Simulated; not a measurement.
ZnSnO$_{3}$: Mg on a Zn site

Level of theory: DFT PBE, scalar-relativistic, plane waves, PAW. (420 eV cutoff, 2×2×2 k-mesh, shifted by half a step, Gaussian smearing of 0.01 eV, collinear spin in charge +1, -1 alone)

Host crystal, relaxed:

```
Zn Sn O
1.0
     2.67114    1.54219    4.73664
    -2.67114    1.54219    4.73664
     0.00000   -3.08437    4.73664
Zn Sn O
2 2 6
Direct
  0.28340 0.28340 0.28340
  0.78340 0.78340 0.78340
  0.00186 0.00186 0.00186
  0.50186 0.50186 0.50186
  0.89330 0.21338 0.60666
  0.60666 0.89330 0.21338
  0.21338 0.60666 0.89330
  0.10666 0.71338 0.39330
  0.71338 0.39330 0.10666
  0.39330 0.10666 0.71338
```

Supercell of 40 atoms, rows in host cell vectors: -1 1 1; 1 -1 1; 1 1 -1. Atoms relax at the host's cell from a start displaced at random by 0.05 Å near the defect, so other minima may exist. The cell is small, so energies carry finite-size errors of tenths of an eV. The host's Kohn–Sham gap is 1.10 eV. Atoms are taken from and returned to the elements' standard states. Charged cells are corrected for image charges with the computed static dielectric tensor (mean 18.6) and aligned with the host's potential at far atoms (alignment terms reach 0.22 eV; the program doubts the alignment in some charges, where it is up to 0.22 eV). No band-filling term is added, and the Fermi level counts from the host's valence band top.

Defect: Mg on a Zn site set at (0.283, 0.283, 0.283) of the host cell. Before relaxation its nearest neighbours are 3 O at 2.02 Å, 3 O at 2.36 Å.

```tsv
charge	E_f at the valence band top (eV)	over the neutral state (eV)	moment (μB)	largest move (Å)	atoms near the site
+1	-2.67	0.09	1.00	0.15	3 O at 2.05 Å, 3 O at 2.22 Å, 1 Sn at 3.00 Å
0	-2.76	0.00	0.00	0.14	3 O at 2.05 Å, 3 O at 2.22 Å, 1 Sn at 3.00 Å
-1	-0.18	2.58	0.50	0.16	3 O at 2.04 Å, 3 O at 2.21 Å, 1 Sn at 2.99 Å
```

Among the charges computed the stable one is 0 at the valence band top and stays so across the gap. In charge +1, -1 the extra carrier would gain by moving to a band edge of the host, so it isn't bound in the gap. In charge +1, -1 the cell has partly filled bands: a level of the defect may be part filled, the carrier may sit in the host's bands, or levels may cross between the k points, so transitions that involve it are doubtful. Fractional moments come from partly filled bands of the small cell.

Run times: 8 of the runs behind this (inputs of 2 to 40 atoms) took 5.3 s to 4.2 min of wall time each (median 26 s), on 1 to 4 threads of Arm Neoverse V2 (where recorded). Of these: PBE single point, 13 s on 4 threads; PBE relaxation (3 runs), 2.1 to 4.2 min each on 4 threads. Launch command of the longest: `dft run input.yaml --threads 4 --pin off --max-ram 10240MiB --backend cpu --events-out ev --progress --plain --runs-dir out`. This isn't a like-for-like benchmark. Some machines were shared, so the times are rough. The program was a development build.
